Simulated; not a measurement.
SrAlSiH under strains and displacements

Computed with DFT PBEsol, scalar-relativistic, plane waves, PAW.

Plane waves to 420 eV, a k mesh through Γ of 12×12×8 on the computed 4-atom cell and Gaussian smearing (0.05 eV); no spin polarisation.

Reference cell:

```
Sr Al Si H
1.0
     4.22939    0.00000    0.00000
    -2.11470    3.66276    0.00000
     0.00000    0.00000    4.96478
Sr Al Si H
1 1 1 1
Direct
  0.00000 0.00000 0.00018
  0.66667 0.33333 0.46043
  0.33333 0.66667 0.55474
  0.66667 0.33333 0.10765
```

Each variant moves atoms of this cell by the vectors given, if any (Å), and then applies a symmetric strain (tensor components, Cartesian axes). The reference cell isn't relaxed at this level. Energies are per atom at zero smearing, counted from the lowest variant. Pressure is positive in compression.

1. strain (xx yy zz yz xz xy, %) -0.99 1.59 -1.83 0.55 0.00 0.00; moves: Sr1 (0.000, 0.080, -0.043); Al2 (0.000, 0.027, -0.029); Si3 (0.000, -0.130, 0.107); H4 (0.000, 0.023, -0.036)
2. strain (xx yy zz yz xz xy, %) -0.32 -1.34 0.83 0.88 -0.47 3.00; moves: Sr1 (0.033, -0.019, 0.019); Al2 (0.028, 0.052, -0.042); Si3 (-0.052, -0.049, -0.017); H4 (-0.008, 0.015, 0.040)
3. strain (xx yy zz yz xz xy, %) -0.04 -0.56 2.70 0.40 0.69 0.45; moves: Sr1 (-0.182, -0.105, -0.121); Al2 (0.079, 0.045, -0.004); Si3 (0.027, 0.016, 0.005); H4 (0.076, 0.044, 0.120)
4. strain (xx yy zz yz xz xy, %) 7.80 7.80 -1.20 0.00 0.00 0.00; moves: Sr1 (0.000, 0.000, -0.408); Al2 (0.000, 0.000, 0.114); Si3 (0.000, 0.000, 0.031); H4 (0.000, 0.000, 0.263)

Question: Order the variants by energy, lowest first.

Answer: 2 (0.0 meV/atom), 1 (10.3 meV/atom), 3 (16.6 meV/atom), 4 (188.6 meV/atom).

Question: Order them by pressure, highest first.

Answer: 2 (-0.35 GPa), 1 (-0.67 GPa), 3 (-0.73 GPa), 4 (-4.84 GPa).

Timing: 4 timed runs behind this (PBEsol single point; inputs of 4 atoms) took 27 s to 1.8 min of wall time each, on one thread (processor not recorded). Launch command: `dft run input.yaml --threads 1 --pin off --max-ram 1331MiB --backend cpu --events-out ev --progress --plain --runs-dir out`. The program was a development build.
